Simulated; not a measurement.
Working through a charge-density difference against the sublattices of AgRhO2, space group R-3m

Computed with the Python package of the program (0.2.0).

Typed at the interpreter:
```pycon
>>> import warnings
>>> import dft
>>> import numpy as np
>>> VECTORS = np.array([
...     [1.559218, 0.900215, 6.333122],
...     [-1.559218, 0.900215, 6.333122],
...     [0.0, -1.80043, 6.333122],
... ])
>>> SITES = [
...     ('Ag', (0.0, 0.0, 0.0)),
...     ('Rh', (0.5, 0.5, 0.5)),
...     ('O', (0.886975, 0.886975, 0.886975)),
...     ('O', (0.113025, 0.113025, 0.113025)),
... ]
>>> def crystal_on(cell):
...     crystal = dft.Crystal(lattice=dft.Lattice.of(cell))
...     for symbol, position in SITES:
...         crystal = crystal.atom(symbol, position)
...     return crystal
...
>>> warnings.simplefilter('ignore', dft.DeckWarning)
>>> def solve(crystal):
...     return (
...         crystal.calculation()
...         .functional('pbesol')
...         .occupations(dft.OccupationsMethod.COLD, width=100 * dft.meV)
...         .basis(460, grid_basis='typed')
...         .kpoints(9, 9, 9)
...         .density()
...         .run(threads=1)
...     )
...
>>> whole = solve(crystal_on(VECTORS))
>>> difference = whole.density().channels[0].density_e_per_ang3.copy()
>>> binding = whole.report['free_energy_ev']
>>> for element in ['Ag', 'Rh', 'O']:
...     part = dft.Crystal(lattice=dft.Lattice.of(VECTORS))
...     for symbol, position in SITES:
...         if symbol == element:
...             part = part.atom(symbol, position)
...     alone = solve(part)
...     difference -= alone.density().channels[0].density_e_per_ang3
...     binding -= alone.report['free_energy_ev']
...     print(f'{element} sublattice: {alone.report["n_electrons"]:g} electrons, {alone.report["n_iterations"]} iterations')
...
Ag sublattice: 19 electrons, 6 iterations
Rh sublattice: 17 electrons, 7 iterations
O sublattice: 12 electrons, 7 iterations
>>> voxel = abs(np.linalg.det(VECTORS)) / difference.size
>>> print(f'energy of the crystal less its unpolarised sublattices: {binding / len(SITES):.4f} eV/atom')
energy of the crystal less its unpolarised sublattices: -3.7927 eV/atom
>>> print(f'net charge of the difference {difference.sum() * voxel:.5f} e, charge rearranged {0.5 * np.abs(difference).sum() * voxel:.3f} e')
net charge of the difference 0.00000 e, charge rearranged 1.157 e
>>> print(f'extremes {difference.min():.4f} and {difference.max():.4f} e/A^3')
extremes -1.6224 and 1.1138 e/A^3
>>> for (symbol, position) in SITES:
...     index = tuple(int(round(p * n)) % n for p, n in zip(position, difference.shape))
...     print(f'  change of the pseudo-density at the grid point nearest {symbol}: {difference[index]:+.4f} e/A^3')
...
  change of the pseudo-density at the grid point nearest Ag: -0.0329 e/A^3
  change of the pseudo-density at the grid point nearest Rh: -0.0930 e/A^3
  change of the pseudo-density at the grid point nearest O: +0.1214 e/A^3
  change of the pseudo-density at the grid point nearest O: +0.1214 e/A^3
>>> profile = difference.mean(axis=(0, 1))
>>> print('planar mean along the third vector:', np.round(profile[:: max(len(profile) // 12, 1)], 4))
planar mean along the third vector: [ 0.0055  0.009   0.0127  0.0064 -0.0116 -0.0198  0.0012 -0.0198 -0.0116
  0.0064  0.0127  0.009 ]
```

What to keep in mind:
- Grid values close to the nuclei reflect the PAW or pseudopotential construction, not the all-electron fields.
- The structure comes from a database of computed cells and needn't be a stable or known phase.
- Charge moved counts every rearrangement, bonding and polarisation too, and is no transfer between atoms; the bare sublattices are artificial references. Values near the nuclei depend on the potentials.
- The whole script took 18 s on 1 thread of Intel(R) Xeon(R) Processor @ 2.70GHz, with other jobs on the host, peak memory 0.53 GiB.
